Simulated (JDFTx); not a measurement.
# SnS under changes of volume

One of the cells (34.810 Å³/atom); the others are scaled copies at fixed shape and fractional positions:

```xyz
2
Lattice="0.0000 3.2651 3.2651 3.2651 0.0000 3.2651 3.2651 3.2651 0.0000" Properties=species:S:1:pos:R:3 pbc="T T T"
Sn    0.0000    0.0000    0.0000
S     1.6326    1.6326    1.6326
```

Measurements of this composition are mostly on another form, of space group No. 62.

- Program: JDFTx 1.7.0 (patched build)
- Functional: PBEsol
- Potentials or basis: PseudoDojo-SR-PBEsol-0.4.1-standard with smoothed tails
- Cutoff: 980 eV
- Density cutoff: 7837 eV
- k mesh: 7 × 7 × 7
- Occupations: fermi-dirac, width 0.05 eV
- Spin: no spin polarisation

```tsv
volume (Å³/atom)	energy over the lowest point (meV/atom)	pressure (GPa)	gap on the mesh (eV)
32.722	0.32	0.4	0.12
33.418	0.00	-0.4	0.19
34.114	2.93	-1.1	0.26
34.810	8.89	-1.7	0.32
35.506	17.63	-2.3	0.38
36.203	?	?	?
36.899	42.41	-3.4	0.48
```

Task: What does the run at 36.203 Å³/atom give?

Result: Energy over the lowest point 28.89 meV/atom; pressure -2.9 GPa; gap on the mesh 0.43 eV.

Worked out: A Birch-Murnaghan fit of order 3 (a polynomial in V^(-2/3)) to the other rows has its minimum at 33.14 Å³/atom with B0 = V·E''(V) = 37 GPa and B' = 3.3. It gives 28.87 meV/atom at 36.203 Å³/atom, against the run's 28.89, and -dE/dV = -2.9 GPa, against -2.9. A straight line through the other rows of the gap, of slope 3.01 eV per unit of ln V, gives 0.43 eV, against the run's 0.43.

Energies are extrapolated to zero smearing.

Caveats: spin-orbit coupling is left out, which moves the levels of the heavy elements; an odd mesh through Γ misses points on the zone boundary, where band edges often lie.

Timing: 7 timed runs behind this (PBEsol equation of state; inputs of 2 atoms) needed 44 to 61 s of wall time each (median 46 s), on one thread of Intel Xeon 6975P-C (Granite Rapids). Launch command: `jdftx -c 1 -i SnS.in -o SnS.out`. The hosts were shared, so the times are rough.
